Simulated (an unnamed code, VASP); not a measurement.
**Two plane-wave programs on CdHgTe2**

```
Cd Hg Te
1.0
     2.32363    1.34155    7.58335
    -2.32363    1.34155    7.58335
     0.00000   -2.68310    7.58335
Cd Hg Te
1 1 2
Direct
  0.99983 0.99983 0.99983
  0.50001 0.50001 0.50001
  0.12482 0.12482 0.12482
  0.62535 0.62535 0.62535
```

Alike in both runs: task single point; functional PBE; k mesh 3 × 3 × 3; occupations gaussian, width 0.1 eV; no spin polarisation.

|  | VASP | unnamed code |
| --- | --- | --- |
| version | VASP 6.6.1 | unnamed code |
| potentials or method | VASP PAW PBE potentials, release 64 (Cd, Hg, Te) | scalar-relativistic, plane waves, PAW |
| plane-wave cutoff (eV) | 520 | 420 |
| valence electrons in the cell | 36 | 72 |

VASP gave:

```
gap on the k mesh at the Fermi level (eV)       : none
pressure (GPa)                                  : 1.8
largest component of the traceless stress (GPa) : 0.77
rms of the force components (eV/Å)              : 0.046
```

Problem. What did the unnamed code give for the same quantities?

Solution. gap on the k mesh at the Fermi level (eV): none; pressure (GPa): 1.7; largest component of the traceless stress (GPa): 0.75; rms of the force components (eV/Å): 0.046.

Atom by atom the forces differ by 0.001 eV/Å (rms over components). A gap of «none» marks a metal or a gap that the smearing closes. The two sets of potentials don't hold the same shells in valence.

Caveats: the k mesh is coarse (spacing up to 0.53 Å⁻¹), so the values aren't converged. Spin-orbit coupling is left out, which matters for the levels of Hg, Te.

Time and hardware:

- unnamed code: 7.9 s of wall time on 1 thread (processor not recorded), started by `dft run input.yaml --threads 1 --pin off --max-ram 1331MiB --backend cpu --events-out ev --progress --plain --runs-dir out`.

Each time is that of a single run on a shared host, so it is rough. A time includes anything else that the run computed. The unnamed code was a development build. These times show the scale of the cost.
